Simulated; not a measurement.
# ZrH₂, one cell by several methods

```yaml
crystal:
  lattice:
    - [-1.76368, 1.76368, 2.20739]
    - [1.76368, -1.76368, 2.20739]
    - [1.76368, 1.76368, -2.20739]
  atoms:
    - { symbol: Zr, position: [0.00000, 0.00000, 0.00000] }
    - { symbol: H, position: [0.75000, 0.25000, 0.50000] }
    - { symbol: H, position: [0.25000, 0.75000, 0.50000] }
```

Atom numbers follow the list: Zr1, H2, H3.

Structure from Materials Project entry mp-24286 (possibly hypothetical), not relaxed further.

Methods: DFT, r2SCAN, PAW with the program's default frozen-core files, scalar-relativistic; DFT, r2SCAN, all-electron PAW with datasets made for the crystal, scalar-relativistic; DFT, r2SCAN, all-electron LAPW, scalar-relativistic.

For PAW: a Γ-centred 16×16×16 k mesh, Fermi–Dirac smearing of 0.08 eV, cutoff 500 eV, no spin polarisation; the PAW files were made with PBE, and the program remakes their frozen cores for this functional. The crystal-made all-electron datasets (AE datasets) take a cutoff of 280 eV at this cell. LAPW targets a basis error of 1 meV/atom. The runs share mesh, smearing and spin set-up. Plane-wave (PAW) pressures include the program's estimate of the Pulay term.

Stress and pressure are positive in compression.

No spin–orbit coupling: at heavy atoms the gradients can be off by tens of per cent for that reason.

In a metal, gradients converge slowly with the k mesh: the values move by tens of per cent from one mesh to another, at times in sign, so only the comparison on one mesh counts.

Levels count from the Fermi level.

```
                             quantity     PAW  AE datasets    LAPW
                       pressure (GPa)    0.00         0.00   -0.01
                      stress xx (GPa)   -0.19        -0.19   -0.19
                      stress zz (GPa)    0.37         0.38    0.37
       highest filled level at X (eV)  -3.666       -3.665  -3.666
         lowest empty level at X (eV)   3.485        3.486   3.486
       highest filled level at N (eV)  -0.823       -0.823  -0.823
         lowest empty level at N (eV)   0.592        0.592   0.592
       highest filled level at M (eV)  -3.505       -3.504  -3.505
         lowest empty level at M (eV)   3.889        3.889   3.890
field gradient Vzz at Zr1 (10²¹ V/m²)   -0.59        -0.57       –
```

PAW's pressure differs from the LAPW value by about 0.01 GPa or less.

Run times: 3 timed runs behind this (inputs of 3 atoms) took 33 to 60 s of wall time each, on one thread of Arm Neoverse V2. Launch command: `dft run input.yaml --threads 1 --pin off --max-ram 4096MiB --backend cpu --events-out ev --progress --plain --runs-dir out`. The hosts were shared, and the program was a development build.
